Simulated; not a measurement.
InSe: the effect of functional

Crystal: InSe.

```
In Se
1.0
     1.95917    1.13113    8.26771
    -1.95917    1.13113    8.26771
     0.00000   -2.26226    8.26771
In Se
2 2
Cartesian
  0.0000 0.0000 22.0401
  0.0000 0.0000 0.0000
  0.0000 0.0000 4.2637
  0.0000 0.0000 9.5120
```

The cell isn't the ideal one: volume scaled by 0.94.

Alike in all runs:

| Quantity | Value |
| --- | --- |
| Program | unnamed code |
| Task | single point |
| Potentials or basis | all-electron LAPW, scalar-relativistic |
| Cutoff | 265 eV (chosen from the basis error) |
| Basis error allowed | 0.002 eV/atom |
| k mesh | 8 × 8 × 8 |
| Occupations | fermi-dirac, width 0.05 eV |
| Spin | no spin polarisation |

```csv
functional,gap on the mesh (eV),pressure (GPa),largest force (eV/Å)
LDA,0.39,2.0,0.51
PBEsol,0.52,3.8,0.60
r2SCAN,?,?,?
```

**Question.** What does the run with functional r2SCAN give?

**Answer.** gap on the mesh 1.08 eV; pressure 5.1 GPa; largest force 0.55 eV/Å.

Caveats: spin-orbit coupling is left out, which moves the levels of the heavy elements.

A k mesh can miss the band edges.

Wall-clock times with 4 atoms in the input: LDA single point, 58 s; PBEsol single point, 71 s; r2SCAN single point, 71 s. They ran on 2 threads of Intel Xeon Platinum 8375C (Ice Lake). Each time covers all that its run computed. The hosts were shared, so the times are rough. The program was a development build.
